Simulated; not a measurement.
The system is SiO2.

```
Si O
1.0
    -5.10850    3.97895    2.47825
     5.10850   -3.97895    2.47825
     5.10850    3.97895   -2.47825
Si O
4 8
Direct
  0.14340 0.89817 0.04157
  0.85660 0.10183 0.95843
  0.14340 0.60183 0.74523
  0.85660 0.39817 0.25477
  0.90569 0.90569 0.00000
  0.90569 0.40569 0.50000
  0.03390 0.70843 0.82547
  0.88296 0.20843 0.17453
  0.12464 0.73590 0.23008
  0.50582 0.89456 0.76992
  0.12464 0.39456 0.88874
  0.50582 0.23590 0.11126
```

- Program: an electronic-structure code
- Task: relaxation of cell and atoms
- Functional: r2SCAN
- Potentials or basis: built-in PAW
- Cutoff: 500 eV (not typed: the program's choice for these potentials)
- k mesh: 6 × 6 × 6
- Occupations: fermi-dirac, width 0.05 eV
- Spin: no spin polarisation

At the start: volume 16.79 Å³/atom.

Question: Where does the relaxation end?

Answer: It ends after 9 steps and the volume is 17.87 Å³/atom (+6.5 %); space group Ima2 (No. 46, to 0.05 Å).

The path:
| step | energy change (eV) | largest force (eV/Å) | volume (Å³) |
| --- | --- | --- | --- |
| 1 | 0.0000 | 0.3979 | 201.50 |
| 2 | -0.0185 | 0.3240 | 201.76 |
| 3 | -0.0783 | 0.1574 | 207.29 |
| 4 | -0.1079 | 0.1062 | 213.00 |
| 5 | -0.1120 | 0.0304 | 214.03 |
| 6 | -0.1127 | 0.0190 | 214.25 |
| 7 | -0.1127 | 0.0101 | 214.54 |
| 8 | -0.1128 | 0.0004 | 214.50 |
| 9 | -0.1157 | 0.0004 | 214.50 |

Final structure:
```
Si O
1.0
    -4.92047    4.27095    2.55171
     4.92047   -4.27095    2.55171
     4.92047    4.27095   -2.55171
Si O
4 8
Direct
  0.14972 0.90750 0.05799
  0.84951 0.09173 0.94201
  0.14972 0.59173 0.74222
  0.84951 0.40750 0.25778
  0.93798 0.93798 0.00000
  0.93798 0.43798 0.50000
  0.07669 0.72641 0.85028
  0.87612 0.22641 0.14972
  0.07726 0.73149 0.22780
  0.50369 0.84946 0.77220
  0.07726 0.34946 0.84577
  0.50369 0.23149 0.15423
```

Caveat: the plane-wave basis is chosen anew once the cell has moved, so the energies of steps on either side of that aren't comparable; the PAW data sets come from PBE, with cores solved anew for the run's functional, which leaves a small shift of forces and pressure.

Timing: the r2SCAN cell relaxation behind this (12 atoms in its input) needed 3.2 min (wall time) on 4 threads of Arm Neoverse V2, with a peak memory of 1.3 GiB. The command was `dft run input.yaml --threads 4 --pin off --max-ram 11264MiB --backend cpu --events-out ev --progress --plain --runs-dir out`. The host was shared, so the time is rough. The program was a development build.
